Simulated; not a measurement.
## A plane-wave run on NaCuO₂

input.yaml

```yaml
crystal:
  lattice:
    - [2.78246821, 0.0, 0.0]
    - [-4.17406683, 5.31192218, 0.0]
    - [-2.78546534, -0.06798214, 6.43339457]
  atoms:
    - { symbol: O, position: [0.805, 0.23, 0.46] }
    - { symbol: O, position: [0.805, 0.23, 0.96] }
    - { symbol: O, position: [0.195, 0.77, 0.04] }
    - { symbol: O, position: [0.195, 0.77, 0.54] }
    - { symbol: Na, position: [0.5, 0.5, 0.25] }
    - { symbol: Na, position: [0.5, 0.5, 0.75] }
    - { symbol: Cu, position: [0.0, 0.0, 0.0] }
    - { symbol: Cu, position: [0.0, 0.0, 0.5] }
kpoints:
  mp_grid: { grid: [8, 4, 3], shift: [0.5, 0.5, 0.5] }
magnetization:
  spin_polarized: true
scf:
  occupations: { method: fermi_dirac }
  lower_state_search: "off"
  max_iter: 200
hamiltonian:
  pseudopotentials: { kind: paw }
  xc: pbe
basis:
  ecutwfc: 420
  fft_grid_basis: typed
output:
  forces: true
  stress: true
  eigenvalues: true
  bader: true
  populations: true
  elf: true
  write_potential: true
  volumetric_format: npy
  dos:
    e_range: [-12, 8]
    de: 0.05
    projected: { site_lists: { Cu: [Cu], Na: [Na], O: [O] } }
checkpoint:
  read: saved_state
```

The saved state is an earlier solution for the same cell, perhaps on another mesh. The state carries no moments; the state need not be the lowest.

Parts of the output:

```
band count auto-derived: 49 (N_el = 80.0; filled up to band 40; 48 by the electrons, moments and atoms)
Pseudopotentials: kind: paw
Pseudopotential: O, paw, valence charge 6, recommended cutoff 420 eV (normal), O.paw
Pseudopotential: Na, paw, valence charge 9, recommended cutoff 420 eV (normal), Na.paw
Pseudopotential: Cu, paw, valence charge 19, recommended cutoff 420 eV (normal), Cu.paw
Functional definition: PBE
  exchange = pbe_x(kappa = kappa, mu = beta*pi^2/3)
  correlation = pbe_c(beta = beta)
Crystal: 8 atoms, lattice volume = 95.087 Å³
Basis set: ecut = 420 eV, 1873 PW (Γ), exchange–correlation on 40×96×96 points (8 copies of the dense FFT grid, shifted against one another)
Bands: 49, of which v1, the nominal top of the filled ones, is band 40 counted from 1 (39 counted from 0)
Symmetry: 4 space group operations
Space group: P-1 (ITA 2), of the structure as read, at distance tolerance 4.6e-5 Å
k-points: 48 of 96
Initial density: read from a saved state, or passed on in memory by an earlier SCF of this step, an earlier step, the calling program or the single point that the run made first
Functional: x = pbe(κ = 0.804, μ = 0.2195), c = pbe(β = 0.0667)
SCF iter   1: F=—  Δρ=8.11e-3  dr2=1.74e-2  dr2_m=0.00e0  M=0.000 μB ∫|m|=0.000 μB
SCF iter   2: F=—  Δρ=5.79e-3  dr2=8.12e-3  dr2_m=0.00e0  M=0.000 μB ∫|m|=0.000 μB
SCF iter   3: F=—  Δρ=2.64e-3  dr2=8.31e-3  dr2_m=0.00e0  M=0.000 μB ∫|m|=0.000 μB
SCF iter   4: F=—  Δρ=2.27e-4  dr2=8.46e-5  dr2_m=0.00e0  M=0.000 μB ∫|m|=0.000 μB
SCF iter   5: F=—  Δρ=1.08e-4  dr2=4.12e-5  dr2_m=0.00e0  M=0.000 μB ∫|m|=0.000 μB
SCF iter   6: F=—  Δρ=4.04e-5  dr2=5.21e-6  dr2_m=0.00e0  M=0.000 μB ∫|m|=0.000 μB
SCF iter   7: F=—  Δρ=1.03e-5  dr2=2.38e-7  dr2_m=0.00e0  M=0.000 μB ∫|m|=0.000 μB
SCF iter   8: F=-18490.8738 eV  Δρ=3.62e-6  dr2=3.72e-8  dr2_m=0.00e0  M=0.000 μB ∫|m|=0.000 μB
Magnetization: 0.0000 μB (40.0000 up, 40.0000 down)
Absolute magnetization: 0.0000 μB (∫|ρ↑−ρ↓|)
Spin contamination: 0.0000 ħ² per cell (⟨S²⟩ above its minimum at these occupations)
Per-site moments (μB) at R_I (Å): [(0.0, 0.7718), (0.0, 0.7718), (0.0, 0.7718), (0.0, 0.7718), (0.0, 0.9658), (0.0, 0.9658), (0.0, 0.7718), (0.0, 0.7718)]
Free energy (F): -18490.8738 eV
Harris-Foulkes:  -18490.8738 eV  (|F-HF|=1.15e-8)
Internal energy: -18490.8518 eV  (E = F + TS)
E sigma→0 (E₀):  -18490.8628 eV
Entropy (-TS):   -0.0220 eV (-2.745 meV/atom)
Fermi energy:    6.6660 eV
--- Forces (eV/Å), atoms counted from 1 ---
  atom   1  O     -0.0005    -0.4695     0.0180
  atom   2  O     -0.0005    -0.4695     0.0180
  atom   3  O      0.0005     0.4695    -0.0180
  atom   4  O      0.0005     0.4695    -0.0180
  atom   5  Na     0.0000     0.0000     0.0000
  atom   6  Na     0.0000     0.0000     0.0000
  atom   7  Cu     0.0000     0.0000     0.0000
  atom   8  Cu     0.0000     0.0000     0.0000
--- Stress (GPa, compression-positive) ---
       -2.6094      -0.0033       0.0074
       -0.0033      -2.9881       2.0430
        0.0074       2.0430       2.1423
  P = ⅓ Tr σ = -1.1517 GPa (-11.517 kbar)
--- Bader charges: 8 sites ---
  site symbol  charge [e]  shift [e]    m [muB]
     0      O     -1.0118     0.0046     0.0000
     1      O     -1.0118     0.0046     0.0000
     2      O     -1.0118     0.0046     0.0000
     3      O     -1.0118     0.0046     0.0000
     4     Na      0.8634     0.0006     0.0000
     5     Na      0.8634     0.0006     0.0000
     6     Cu      1.1603     0.0098     0.0000
     7     Cu      1.1603     0.0098     0.0000
```

Absolute energies hang on the potentials; compare differences alone.

Origin: a database entry at a rescaled volume. Caveats: the input typed no starting moments.

The run behind this (8 atoms in its input) needed 74 s (wall time) on one thread (processor not recorded). The program was a development build.
